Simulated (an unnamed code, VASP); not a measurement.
**One calculation of CuCl2, two programs**

```
Cu Cl
1.0
     4.52065    0.00000    0.00000
     0.00000    4.52065    0.00000
     0.00000    0.00000    4.31771
Cu Cl
1 2
Cartesian
  0.0000 0.0000 0.0000
  0.0000 2.2603 0.0000
  2.2603 0.0000 0.0000
```

Measurements of this composition are mostly on another form, of space group No. 12.

Alike in both runs: functional PBEsol; k mesh 6 × 6 × 6; occupations fermi-dirac, width 0.05 eV; no spin polarisation.

|  | VASP | unnamed code |
| --- | --- | --- |
| version | VASP 6.6.1 | unnamed code |
| potentials or method | VASP PAW PBE potentials, release 64 (Cu, Cl) | unnamed-code PAW |
| plane-wave cutoff (eV) | 520 | 420 |
| valence electrons in the cell | 25 | 33 |
| task | single point | band structure |

The unnamed code gave:

```
gap on the k mesh at the Fermi level (eV)       : none
pressure (GPa)                                  : -1.6
largest component of the traceless stress (GPa) : 1.68
```

Question: Estimate VASP's values.

Answer: gap on the k mesh at the Fermi level (eV): none; pressure (GPa): -1.6; largest component of the traceless stress (GPa): 1.60.

A gap of «none» marks a metal or a gap that the smearing closes. The two sets of potentials don't hold the same shells in valence.

Caveats: this functional lacks dispersion, which binds the layers, so the pressure and a relaxed spacing across them are unreliable; an odd number of electrons without spin polarisation forces a metal; a magnetic or distorted state may lie lower; the run has no spin polarisation; semilocal functionals often make such compounds metallic where correlation or magnetic order opens a gap, which also shifts bond lengths; the PAW data sets were made with another functional, which shifts forces and pressure a little (VASP); the PAW data sets come from PBE, with cores solved anew for the run's functional, which leaves a small shift of forces and pressure (unnamed code).

How long it took:

|  | VASP | unnamed code |
| --- | --- | --- |
| wall time | not given | 10 s |
| run on | 1 core | 1 thread |
| processor | Intel Xeon 6975P-C (Granite Rapids) | Intel Xeon at 2.3 GHz |
| launch command | `mpirun -np 1 vasp_std > vasp.out` | `dft run input.yaml --threads 1 --pin off --max-ram 3584MiB --backend cpu --events-out ev --progress --plain --runs-dir out` |

Each time is that of a single run on a host shared with other jobs, which can slow it. A run may also have computed things that aren't shown. The unnamed code was a development build.
